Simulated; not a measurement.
Mg-25 fingerprints of the forms of Mg₂SnO₄

The numbers come from a DFT calculation (PBE, plane waves and PAW, scalar-relativistic, 420 eV cutoff). Q(Mg-25) = 199.4 mb, I = 5/2. The cells come from the Materials Project (computed, not necessarily observed phases), with the atoms as given or relaxed (PBE, cell held). Calculated pressures reach 4 GPa in size in them. Spin–orbit coupling is left out.

Problem. Rank the structures by their largest Mg-25 |C_Q|, smallest first.
A.
Mg2SnO4
Space group Pbam (No. 55); a = 5.2396, b = 9.6189, c = 3.0970 Å.

| site | Wyckoff | site symmetry | x | y | z |
| --- | --- | --- | --- | --- | --- |
| Mg | 4h | ..m | 0.0249 | 0.2911 | 0.5000 |
| Sn | 2a | ..2/m | 0.0000 | 0.0000 | 0.0000 |
| O7 | 4g | ..m | 0.2159 | 0.8212 | 0.0000 |
| O8 | 4h | ..m | 0.2140 | 0.0866 | 0.5000 |
B.
Mg2SnO4
```cif
data_Mg2SnO4
_symmetry_space_group_name_H-M 'Fd-3m:1'
_symmetry_Int_Tables_number 227
_cell_length_a 8.6799
_cell_length_b 8.6799
_cell_length_c 8.6799
_cell_angle_alpha 90.000
_cell_angle_beta 90.000
_cell_angle_gamma 90.000
loop_
_atom_site_label
_atom_site_type_symbol
_atom_site_symmetry_multiplicity
_atom_site_Wyckoff_symbol
_atom_site_fract_x
_atom_site_fract_y
_atom_site_fract_z
Mg Mg 16 d 0.3750 0.3750 0.6250
Sn Sn 8 a 0.7500 0.7500 0.2500
O O 32 e 0.6173 0.8827 0.1173
```

Solution. B (0.623 MHz), A (7.28 MHz).

Timing: of two timed runs behind this (inputs of 14 atoms), the shorter took 5.9 s of wall time and the longer 2.1 min, on one thread of Intel Xeon 6975P-C (Granite Rapids) or Intel Xeon Platinum 8488C (Sapphire Rapids). Launch command: `dft run input.yaml --threads 1 --pin off --max-ram 2560MiB --backend cpu --events-out ev --progress --plain --runs-dir out`. The hosts were shared, so the times are rough. The program was a development build.
